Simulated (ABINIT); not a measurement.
Runs of ABINIT 10.8.3 (patched build) on HgS. It takes space group Fm-3m (No. 225, cubic). The conventional cell has a = 5.582 Å, b = 5.582 Å, c = 5.582 Å, α = 90.00°, β = 90.00°, γ = 90.00°. Around Hg (site symmetry m-3m) lie 6 S at 2.79 Å. S (site symmetry m-3m) is surrounded by 6 Hg at 2.79 Å. Measurements of this composition are mostly on another form, of space group No. 152.

```tsv
task	level	potentials or basis	spin	k mesh	cutoff (eV)	fine-grid cutoff	mesh quality	gap on the mesh (eV)	pressure (GPa)
single point	r2SCAN	JTH PAW PBE v2.0	off	10 × 10 × 10	653	1251.72 eV	not flagged	none	-2.2
band structure	LDA-PZ	JTH PAW LDA v2.0	SOC, no magnetisation	8 × 8 × 8	544	1088.46 eV	not flagged	none	-7.6
band structure	BP86	JTH PAW PBE v2.0	off	8 × 8 × 8	544	1088.46 eV	not flagged	none	(b)
single point	LDA	JTH PAW LDA v2.0	off	6 × 6 × 6	544	1088.46 eV	not flagged	none	(a)
single point	r2SCAN	JTH PAW PBE v2.0	off	3 × 3 × 3	653	1251.72 eV	coarse	none	0.5
band structure	LDA-PZ	JTH PAW LDA v2.0	off	8 × 8 × 8	544	1088.46 eV	not flagged	none	-7.0
single point	LDA	JTH PAW LDA v2.0	off	5 × 5 × 5	544	1088.46 eV	coarse	none	-6.7
```

Alike in all rows: cell as given; smearing fermi-dirac 0.05 eV.

Estimate the missing entries.

(a) -6.9; (b) 0.1.

Caveats: some runs use coarse meshes; the PAW data sets were made with another functional, which shifts forces and pressure a little (some runs); spin-orbit coupling is left out, which moves the levels of the heavy elements (some runs).

A k mesh can miss the band edges, and rows without SOC leave out spin-orbit coupling on Hg.

A gap of «none» marks a metal or a gap under the smearing width.

Wall times with 2 atoms in the input: LDA single point (2 runs), 11 to 12 s each; LDA-PZ band structure, 68 s; BP86 band structure, 68 s; r2SCAN single point (2 runs), 28 s to 3.3 min each; LDA-PZ band structure with spin-orbit coupling, 6.3 min. They ran on one thread of Arm Neoverse V2. Launch command: `abinit run.abi > log 2>&1`. The times give a sense of scale, and aren't a controlled comparison. The hosts were shared, so the times are rough.
